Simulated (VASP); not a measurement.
Set up this calculation in VASP 6.6.1, as the native input.

```yaml
Task: single point
Functional: PBE
Potentials_or_basis: VASP PAW PBE potentials, release 64 (Bi_d, Ir, S)
Cutoff: 520 eV
k_mesh: 4 × 4 × 4
Occupations: methfessel-paxton, width 0.107 eV
Spin: no spin polarisation
Dipole_correction: no
Further_INCAR_settings: ALGO = Fast; EDIFF = 1e-06; NBANDS = 72
```

The structure of BiIrS lies in POSCAR:

```
BiIrS
1.0
    6.2190560000      0.0000000000      0.0000000000
    0.0000000000      6.2190560000      0.0000000000
    0.0000000000      0.0000000000      6.2190560000
Bi Ir S
4 4 4
Direct
    0.1286310000      0.6286310000      0.8713690000
    0.6286310000      0.8713690000      0.1286310000
    0.8713690000      0.1286310000      0.6286310000
    0.3713690000      0.3713690000      0.3713690000
    0.4773520000      0.9773520000      0.5226480000
    0.9773520000      0.5226480000      0.4773520000
    0.5226480000      0.4773520000      0.9773520000
    0.0226480000      0.0226480000      0.0226480000
    0.8817180000      0.3817180000      0.1182820000
    0.3817180000      0.1182820000      0.8817180000
    0.1182820000      0.8817180000      0.3817180000
    0.6182820000      0.6182820000      0.6182820000
```

The cell comes from a database or a generator and needn't be the stable form of this composition.

The input as run:

INCAR

```
SYSTEM = BiIrS
PREC     = Accurate       ! precision mode
ENCUT    = 520            ! plane-wave cutoff, eV
EDIFF    = 1E-6           ! SCF threshold, eV
ISMEAR   = 1              ! smearing method
SIGMA    = 0.107          ! smearing width, eV
LREAL    = .False.        ! projectors in reciprocal space
LASPH    = .True.         ! aspherical terms in the spheres
NELM     = 100            ! most SCF steps
ALGO     = Fast           ! electronic algorithm
ISIF     = 2              ! what is computed and relaxed
LWAVE    = .False.        ! write WAVECAR
LCHARG   = .True.         ! write CHGCAR
GGA      = PE             ! functional
LELF     = .True.         ! ELF
LVHAR    = .True.       
NBANDS   = 72             ! bands
```

KPOINTS

```
Automatic mesh
0
Gamma
  4 4 4
  0 0 0
```

Potentials or basis: VASP PAW PBE potentials, release 64 (Bi_d, Ir, S).

Command:

```sh
$ cat potpaw_PBE.64/Bi_d/POTCAR potpaw_PBE.64/Ir/POTCAR potpaw_PBE.64/S/POTCAR > POTCAR
$ mpirun -np 1 vasp_std > vasp.out
```

It gave:

The pressure is 0.1 GPa and the largest force is 0.121 eV/Å. The band gap on the k mesh is 0.81 eV, indirect (least direct gap 1.12 eV).

Caveat: spin-orbit coupling is left out, which as a rule narrows the gap of such compounds by several tenths of an eV.

Run time: 4.6 min on 1 thread of AMD EPYC 7R13 Processor (Zen 3), on a shared host, peak memory 0.39 GiB.
